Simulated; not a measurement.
Relax this structure to zero stress and force, keeping its symmetry:

```xyz
4
Lattice="3.1000 0.0000 0.0000 0.0000 4.0200 0.0000 0.0000 0.0000 6.8600" Properties=species:S:1:pos:R:3 pbc="T T T"
Cu    0.0000    2.0100    3.0801
Cu    1.5500    0.0000    3.7799
Te    0.0000    0.0000    1.5298
Te    1.5500    2.0100    5.3302
```

These are results of DFT PBE+D3(BJ), scalar-relativistic, plane waves, PAW, not measurements.

Settings: cutoff 420 eV, Γ-centred mesh 14×10×6 on the computed 4-atom cell, Gaussian smearing of 0.10 eV; no spin polarisation.

What does it relax to?

The volume goes down by 0.05 Å³/atom to 21.32 Å³/atom, and the energy falls by 11.8 meV/atom. Final structure:
```cif
data_structure
_symmetry_space_group_name_H-M 'Pmmn:1'
_symmetry_Int_Tables_number 59
_cell_length_a 3.1585
_cell_length_b 3.9735
_cell_length_c 6.7943
_cell_angle_alpha 90.000
_cell_angle_beta 90.000
_cell_angle_gamma 90.000
_cell_volume 85.27
loop_
_atom_site_label
_atom_site_type_symbol
_atom_site_symmetry_multiplicity
_atom_site_Wyckoff_symbol
_atom_site_fract_x
_atom_site_fract_y
_atom_site_fract_z
_atom_site_occupancy
Cu1 Cu 2 b 0.00000 0.50000 0.45745 1
Te1 Te 2 a 0.00000 0.00000 0.21333 1
```

Course of the relaxation (steps run on the plane waves of an earlier cell, and the basis is chosen afresh near the end, so energy and pressure can step there; trial steps that raised the energy were taken back; energies are free energies):

```csv
step,E − E_final (meV/atom),largest force component (eV/Å),P (GPa),V (Å³/atom)
1,11.8,0.560,2.06,21.37
2,5.6,0.325,-0.98,21.08
3,1.2,0.139,-0.30,21.37
4,0.5,0.100,-0.01,21.29
5,0.0,0.009,-0.01,21.32
6,0.0,0.002,0.00,21.32
7,0.0,0.002,0.00,21.32
```

Time and hardware: a run of the PBE+D3(BJ) cell relaxation behind this (4 atoms in its input) took 1.9 min (wall time) on 2 threads of Arm Neoverse V2. Launch command: `dft run input.yaml --threads 2 --pin off --max-ram 5120MiB --backend cpu --events-out ev --progress --plain --runs-dir out`. The host was shared, and the program was a development build.
